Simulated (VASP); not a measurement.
Wanted: the native input for a VASP 6.6.1 run.

- Task: Born charges and dielectric tensor
- Functional: LDA
- Potentials or basis: VASP PAW LDA potentials, release 64 (Ga_d, N)
- Cutoff: 520 eV
- k mesh: 8 × 8 × 8
- Occupations: gaussian, width 0.02 eV
- Spin: no spin polarisation
- Further INCAR settings: ALGO = Normal; EDIFF = 1e-08; IBRION = 8

The structure of GaN lies in POSCAR:

```
GaN
1.0
    0.1762338800      2.1539029300      2.1171775100
    2.4553356000      0.1589258100      2.1344855800
    2.4741068700      2.1899822700      0.1401545300
Ga N
1 1
Direct
    0.9615268000      0.0024705200      0.0485925200
    0.7884732000      0.7475294800      0.7014074800
```

The cell comes from a database or a generator and needn't be the stable form of this composition.

The cell isn't the ideal one: all atoms moved at random, sigma 0.15 Å a component, cell strained at random, sigma 0.06.

One way to write it, as run:

INCAR

```
PREC = Accurate
ENCUT = 520
EDIFF = 1E-8
ISMEAR = 0
SIGMA = 0.02
LREAL = F
LASPH = T
NELM = 60
ALGO = Normal
ISIF = 2
LWAVE = F
LCHARG = F
GGA = CA
LEPSILON = T
IBRION = 8
```

KPOINTS

```
Automatic mesh
0
Gamma
  8 8 8
```

Potentials or basis: VASP PAW LDA potentials, release 64 (Ga_d, N).

Command:

```bash
$ cat potpaw_LDA.64/Ga_d/POTCAR potpaw_LDA.64/N/POTCAR > POTCAR
$ mpirun -np 1 vasp_std > vasp.out
```

It gave:

```yaml
Band_gap_on_the_k_mesh: 1.74 eV, direct
Electronic_dielectric_tensor_diagonal: 6.55, 5.90, 5.85
Born_charges_mean_of_the_diagonal: Ga +2.76; N -2.76 e
Highest_phonon_frequency_at_Γ_LO-TO_splitting_left_out: 1127 cm⁻¹
Most_unstable_mode: 194i cm⁻¹
```

Caveat: some modes are imaginary.

Run time: 15 min on 1 thread of Intel(R) Xeon(R) Platinum 8259CL CPU @ 2.50GHz (Skylake/Cascade Lake) (shared host), peak memory 0.33 GiB.
